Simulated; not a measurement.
Runs of the program on CuO. The typed cell holds 4 atoms: a = 2.880 Å, b = 2.880 Å, c = 5.176 Å, α = 89.81°, β = 89.81°, γ = 89.22°. The cell comes from a database or a generator and needn't be the stable form of this composition.

```tsv
task	level	U	cell	k mesh	cutoff (eV)	atoms under strain	hubbard projectors	double counting	points for each segment of the path	gap on the mesh (eV)	pressure (GPa)	relaxed volume (Å³/atom)	largest force (eV/Å)
elastic constants	LDA	-	as given	8 × 8 × 5	420	relaxed	-	-	-	none	(c)	-	-
relaxation of cell and atoms	PBEsol+U	Cu d U = 5.3 eV	relaxed	9 × 9 × 5	420	-	ortho-atomic (the default)	fll (the default)	-	none	0.0	10.86	-
relaxation of cell and atoms	r2SCAN+U	Cu d U = 4.5 eV	relaxed	9 × 9 × 5	500	-	ortho-atomic (the default)	fll (the default)	-	none	0.0	10.87	-
band structure	r2SCAN	-	as given	9 × 9 × 5	500	-	-	-	14	none	-0.7	-	0.01
single point	PBE	-	as given	7 × 7 × 4	420	-	-	-	-	none	(a)	-	0.01
single point	PBE	-	as given	9 × 9 × 5	250	-	-	-	-	none	3.7	-	0.01
relaxation of cell and atoms	PBE+D3(BJ)	-	relaxed	9 × 9 × 5	420	-	-	-	-	none	0.0	10.90	-
relaxation of cell and atoms	PBEsol	-	relaxed	9 × 9 × 5	420	-	-	-	-	none	0.0	(b)	-
```

Alike in all rows: potentials or basis built-in PAW; no spin polarisation; smearing fermi-dirac 0.05 eV.

Problem. Fill in the values left out.

Solution. (a) 5.8; (b) 10.67; (c) -8.5.

Caveats: the run has no spin polarisation; semilocal functionals often make such compounds metallic where correlation or magnetic order opens a gap, which also shifts bond lengths (some runs); the PAW data sets come from PBE, with cores solved anew for the run's functional, which leaves a small shift of forces and pressure (some runs); the plane-wave basis is chosen anew once the cell has moved, so the energies of steps on either side of that aren't comparable (some runs); U without spin polarisation on a metal has little footing (some runs); the cell is more than 3 GPa from zero pressure, which shifts response properties (some runs); elastic constants of metals need much finer meshes, so these are rough (some runs).

A gap of «none» marks a metal or a gap under the smearing width.

Wall time of the runs with 4 atoms in the input: PBE single point (2 runs), 2.9 to 4.3 s each; r2SCAN band structure, 28 s; PBE+D3(BJ) cell relaxation, 56 s; PBEsol cell relaxation, 56 s; PBEsol+U cell relaxation, 71 s; r2SCAN+U cell relaxation, 88 s; LDA elastic-constant run, 4.1 min. They ran on 2 threads of Arm Neoverse V1. Launch command: `dft run input.yaml --threads 2 --pin off --max-ram 5632MiB --backend cpu --events-out ev --progress --plain --runs-dir out`. This isn't a like-for-like benchmark. The hosts were shared with other jobs. The program was a development build.
